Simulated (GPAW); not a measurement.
Runs of GPAW 26.7.0 on Al. Symmetry: Fm-3m, No. 225, cubic system. Conventional cell: a = 4.050 Å, b = 4.050 Å, c = 4.050 Å, α = 90.00°, β = 90.00°, γ = 90.00°. Around Al (site symmetry m-3m) lie 12 Al at 2.86 Å. 

```csv
task,level,potentials or basis,cell,band path,band points,optimizer,fmax,max steps,gap on the mesh (eV),pressure (GPa),V0 of scaled cells (Å³/atom),relaxed volume (Å³/atom),B0 (GPa)
equation of state,RPBE,"the program's PAW data sets (release 1.2.1) made for this functional, pw",as given,-,-,-,-,-,-,-,16.85,-,77
band structure,M06-L,"GPAW PAW data sets (gpaw-data 1.2.1), pw",as given,"GXWKGLUWLK,UX",100,-,-,-,-,-2.3,-,-,-
relaxation of cell and atoms,PBEsol+D3,"PAW data sets generated in the run's folder for this functional, pw",relaxed,-,-,BFGS,0.02 eV/Å,60,none,0.1,-,15.90,-
equation of state,SOGGA,"PAW data sets generated in the run's folder for this functional, pw",as given,-,-,-,-,-,-,-,16.21,-,84
relaxation of cell and atoms,PBEsol+D3(BJ)+ATM,"PAW data sets generated in the run's folder for this functional, pw",relaxed,-,-,BFGS,0.02 eV/Å,60,none,0.0,-,15.69,-
relaxation of cell and atoms,PBEsol,"PAW data sets generated in the run's folder for this functional, pw",relaxed,-,-,BFGS,0.02 eV/Å,60,none,0.0,-,16.23,-
equation of state,PBEsol,"PAW data sets generated in the run's folder for this functional, pw",as given,-,-,-,-,-,-,-,(b),-,84
equation of state,revPBE,"the program's PAW data sets (release 1.2.1) made for this functional, pw",as given,-,-,-,-,-,-,-,16.78,-,78
relaxation of cell and atoms,PBEsol+D3(BJ),"PAW data sets generated in the run's folder for this functional, pw",relaxed,-,-,BFGS,0.02 eV/Å,60,none,0.0,-,(a),-
band structure,BP86,"PAW data sets generated in the run's folder for this functional, pw",as given,"GXWKGLUWLK,UX",60,-,-,-,-,0.5,-,-,-
```

Alike in all rows: no spin polarisation; k mesh 11 × 11 × 11; cutoff (eV) 600; smearing fermi-dirac 0.05 eV.

Problem. Fill in the values left out.

Solution. (a) 15.63; (b) 16.24.

Caveats: the real-space grid changes only in steps as the cell moves (some runs); pairwise dispersion overbinds metals, which lowers pressure and volume (some runs); the PAW data sets were made with another functional, which shifts forces and pressure a little (some runs).

A gap of «none» marks a metal or a gap under the smearing width.

Runs at the PBE level aren't shown here.

Timing: 10 timed runs behind this took 9.3 to 46 s of wall time each (median 26 s), on one thread of various AMD EPYC, Arm Neoverse and Intel Xeon processors. Among them: BP86 band structure, 9.3 s; PBEsol cell relaxation, 20 s; PBEsol+D3(BJ) cell relaxation, 22 s; revPBE equation of state, 31 s; RPBE equation of state, 31 s; M06-L band structure, 46 s. This isn't a like-for-like benchmark. The hosts were shared, so the times are rough.
